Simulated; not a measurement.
RuN$_{2}$: ideal shear of a crystal plane

These are results of DFT PBE, scalar-relativistic, plane waves, PAW, not measurements. The runs took a 420 eV cutoff, a Γ-centred 17×11×5 mesh and Gaussian smearing (0.15 eV). No spin polarisation. Energies are free energies at this smearing, counted from the undisturbed cell; pressure is positive in compression.

Reference structure (relaxed at this level; it needn't be the usual structure):

```xyz
12
Lattice="0.0000 0.0000 -2.7173 -4.0946 0.0000 0.0000 0.0000 9.8163 0.0000" Properties=species:S:1:pos:R:3 pbc="T T T"
Ru    0.0000    3.6811    0.0000
Ru    0.0000    8.5892    0.0000
Ru   -2.0473    1.2270   -1.3586
Ru   -2.0473    6.1352   -1.3586
N    -2.5457    3.2321   -1.3586
N    -2.5457    8.1402   -1.3586
N    -3.5961    0.7780    0.0000
N    -3.5961    5.6861    0.0000
N    -1.5488    9.0383   -1.3586
N    -1.5488    4.1301   -1.3586
N    -0.4984    1.6761    0.0000
N    -0.4984    6.5842    0.0000
```

The cut lies on the cell's a–b face, a (0 1 0) plane (indices in the standard cell, whose axes needn't be the Cartesian ones shown) of area 11.13 Å², between layers 1.56 Å apart. Vector c is tilted by f times 0·a + 1·b (length 4.095 Å) with the atoms' Cartesian places fixed: one unrelaxed fault a cell. The traction is dγ/du, the slope of γ against the slip u in Å. Some rows repeat others by symmetry and weren't run.

| f | γ (mJ/m²) | traction (GPa) |
| --- | --- | --- |
| 0.0000 | 0 | 0.0 |
| 0.0833 | 392 | 21.0 |
| 0.1667 | 1365 | 35.1 |
| 0.2500 | 2697 | 41.2 |
| 0.3333 | 3972 | 30.4 |
| 0.4167 | 4669 | 10.6 |
| 0.5000 | 4819 | 0.0 |
| 0.5833 | 4669 | -10.6 |
| 0.6667 | 3972 | -30.4 |
| 0.7500 | 2697 | -41.2 |
| 0.8333 | 1365 | -35.1 |
| 0.9167 | 392 | -21.0 |

Q: Read off the first barrier and the stress needed to climb it, and compare with Frenkel's sinusoid.

A: The first sampled maximum lies at f = 0.500, a slip of 2.05 Å, with γ ≈ 4819 mJ/m², which stands in for the unstable fault energy γ_us, and the steepest sampled slope before it is 41.2 GPa. A sinusoid γ = γ_us sin²(πu/λ) with its maximum there has λ = 4.09 Å and a largest slope πγ_us/λ = 37.0 GPa (1 mJ/m² per Å = 0.01 GPa).

Q: Is there a metastable fault on this line?

A: Apart from points where γ returns to about zero, no local minimum shows among the samples, so at this sampling the line offers no fault for a dislocation to split on; a fault can still lie off the line.

The cut is rigid; relaxing the faces lowers these energies and usually the stresses.

In a metal these slopes depend on the k mesh and the smearing.

Cost: 7 runs of about 18 core-minutes in all, on Arm Neoverse V1 (shared hosts).